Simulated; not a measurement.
Runs of the program on NiPt. It takes space group P4/mmm (No. 123, tetragonal). Conventional cell: a = 2.710 Å, b = 2.710 Å, c = 3.578 Å, α = 90.00°, β = 90.00°, γ = 90.00°. Pt (site symmetry 4/mmm) has 8 Ni at 2.62 Å and 4 Pt at 2.71 Å as nearest neighbours. Around Ni (site symmetry 4/mmm) lie 8 Pt at 2.62 Å and 4 Ni at 2.71 Å. The cell comes from a database or a generator and needn't be the stable form of this composition.

```csv
task,level,cell,smearing,gap on the mesh (eV),pressure (GPa),moment (μB),relaxed volume (Å³/atom)
single point,PBE,as given,gaussian 0.028 eV,none,4.7,1.11,-
relaxation of cell and atoms,BLYP+D4,relaxed,fermi-dirac 0.05 eV,none,0.0,1.07,13.42
relaxation of cell and atoms,RPBE+D3(BJ),relaxed,fermi-dirac 0.05 eV,none,0.0,(b),11.61
single point,PBE,as given,gaussian 0.027 eV,none,4.7,1.11,-
relaxation of cell and atoms,PBE+D4,relaxed,fermi-dirac 0.05 eV,none,0.0,1.10,13.05
relaxation of cell and atoms,revPBE+D3(BJ),relaxed,fermi-dirac 0.05 eV,none,0.0,(a),(c)
relaxation of cell and atoms,PBEsol+D4,relaxed,fermi-dirac 0.05 eV,none,0.0,1.04,12.65
relaxation of cell and atoms,PBEsol,relaxed,fermi-dirac 0.05 eV,none,0.0,1.07,12.85
```

Alike in all rows: potentials or basis built-in PAW; spin collinear, ferromagnetic start; k mesh 10 × 10 × 8; cutoff (eV) 420.

Task: Fill in the values left out.

Result: (a) 1.09; (b) 0.64; (c) 12.80.

Caveats: the plane-wave basis is chosen anew once the cell has moved, so the energies of steps on either side of that aren't comparable (some runs); pairwise dispersion overbinds metals, which lowers pressure and volume (some runs); the PAW data sets come from PBE, with cores solved anew for the run's functional, which leaves a small shift of forces and pressure (some runs).

A k mesh can miss the band edges, and the runs leave out spin-orbit coupling on Pt.

A gap of «none» marks a metal or a gap under the smearing width.

Wall times with 2 atoms in the input: PBE single point (2 runs), 18 to 20 s each; BLYP+D4 cell relaxation, 62 s; PBEsol cell relaxation, 70 s; PBEsol+D4 cell relaxation, 76 s; PBE+D4 cell relaxation, 79 s; revPBE+D3(BJ) cell relaxation, 88 s; RPBE+D3(BJ) cell relaxation, 2.5 min. They ran on 2 threads of Intel Xeon at 2.5 GHz (Skylake/Cascade Lake). Launch command: `dft run input.yaml --threads 2 --pin off --max-ram 5632MiB --backend cpu --events-out ev --progress --plain --runs-dir out`. The times give a sense of scale, and aren't a controlled comparison. The hosts were shared, and the program was a development build.
